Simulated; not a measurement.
A run of the program is set up as follows.

The input input.yaml:

```yaml
crystal:
  lattice:
    - [3.947544, 0.0, 0.0]
    - [0.0, 3.947544, 0.0]
    - [0.0, 0.0, 3.947544]
  atoms:
    - { symbol: Pb, position: [0.004175, 0.007516, 0.013268] }
    - { symbol: Fe, position: [0.506819, 0.501496, 0.503413], spin: 3.0 }
    - { symbol: O, position: [-0.003299, 0.501569, 0.509048] }
    - { symbol: O, position: [0.496263, -0.006741, 0.512131] }
    - { symbol: O, position: [0.502315, 0.500726, -0.004173] }
hamiltonian:
  xc: pbesol
  pseudopotentials: { kind: paw }
magnetization:
  spin_polarized: true
kpoints:
  mp_grid: { grid: [7, 7, 7] }
scf:
  occupations: { method: fermi_dirac, width: 0.05 }
output:
  forces: true
  stress: true
  eigenvalues: true
```

Potentials or basis: built-in PAW.

Command:

```sh
$ dft run input.yaml --threads 2 --pin off --max-ram 5632MiB --backend cpu --events-out ev --progress --plain --runs-dir out
```

Estimate the pressure.

-12.6 GPa.

Predict the net moment.

3.82 μB per cell.

What does it give for the absolute moment?

3.86 μB per cell.

What does it give for the band gap on the k mesh?

None (metal or under the smearing width).

Forces on the atoms (eV/Å):
```
Pb   0.048 -0.026 -0.099
Fe  -0.008  0.118  0.220
O   -0.005 -0.131 -0.211
O    0.023  0.159 -0.252
O   -0.058 -0.121  0.343
```

Caveat: the pressure holds a Pulay correction of +0.7 GPa for the finite cutoff; a cell with one magnetic atom can't hold antiferromagnetic order, which such compounds often take; semilocal functionals often make such compounds metallic where correlation or magnetic order opens a gap, which also shifts bond lengths; the PAW data sets come from PBE, with cores solved anew for the run's functional, which leaves a small shift of forces and pressure. The run has no spin-orbit coupling, so splittings on Pb are missing.
